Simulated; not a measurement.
The system is Sr2CuO3.

```
CELL_PARAMETERS angstrom
-1.74250 1.95600 6.34400
1.74250 -1.95600 6.34400
1.74250 1.95600 -6.34400
ATOMIC_POSITIONS crystal
Sr 0.85240 0.35240 0.50000
Sr 0.14760 0.64760 0.50000
Cu 0.50000 0.00000 0.50000
O 0.00000 0.00000 0.00000
O 0.65400 0.15400 0.50000
O 0.34600 0.84600 0.50000
```

- Program: an electronic-structure code
- Task: relaxation of cell and atoms
- Functional: PBEsol
- Potentials or basis: built-in PAW
- Cutoff: 420 eV (not typed: the program's choice for these potentials)
- k mesh: 10 × 10 × 10
- Occupations: fermi-dirac, width 0.05 eV
- Spin: no spin polarisation

At the start: volume 14.41 Å³/atom.

Task: How do energy, volume and symmetry change on relaxing?

Result: It ends after 8 steps and the volume is 14.18 Å³/atom (-1.6 %); space group Immm (No. 71, to 0.05 Å).

Step by step:
| step | energy change (eV) | largest force (eV/Å) | volume (Å³) |
| --- | --- | --- | --- |
| 1 | 0.0000 | 0.1648 | 86.49 |
| 2 | -0.0191 | 0.0988 | 85.33 |
| 3 | -0.0220 | 0.0514 | 85.07 |
| 4 | -0.0222 | 0.0086 | 85.12 |
| 5 | -0.0222 | 0.0005 | 85.13 |
| 6 | -0.0187 | 0.0004 | 85.13 |
| 7 | -0.0189 | 0.0003 | 85.09 |
| 8 | -0.0187 | 0.0003 | 85.09 |

Final structure:
```
CELL_PARAMETERS angstrom
-1.74347 1.95578 6.23820
1.74347 -1.95578 6.23820
1.74347 1.95578 -6.23820
ATOMIC_POSITIONS crystal
Sr 0.85320 0.35320 0.50000
Sr 0.14680 0.64680 0.50000
Cu 0.50000 0.00000 0.50000
O 0.00000 0.00000 0.00000
O 0.65452 0.15452 0.50000
O 0.34548 0.84548 0.50000
```

Caveat: the plane-wave basis is chosen anew once the cell has moved, so the energies of steps on either side of that aren't comparable; the pressure holds a Pulay correction of +0.5 GPa for the finite cutoff; the run has no spin polarisation; the PAW data sets come from PBE, with cores solved anew for the run's functional, which leaves a small shift of forces and pressure.

Timing: the PBEsol cell relaxation behind this (6 atoms in its input) took 82 s (wall time) on 2 threads of Intel Xeon Platinum 8488C (Sapphire Rapids), with a peak memory of 0.69 GiB. Command: `dft run input.yaml --threads 2 --pin off --max-ram 5632MiB --backend cpu --events-out ev --progress --plain --runs-dir out`. The host was shared, and the program was a development build.
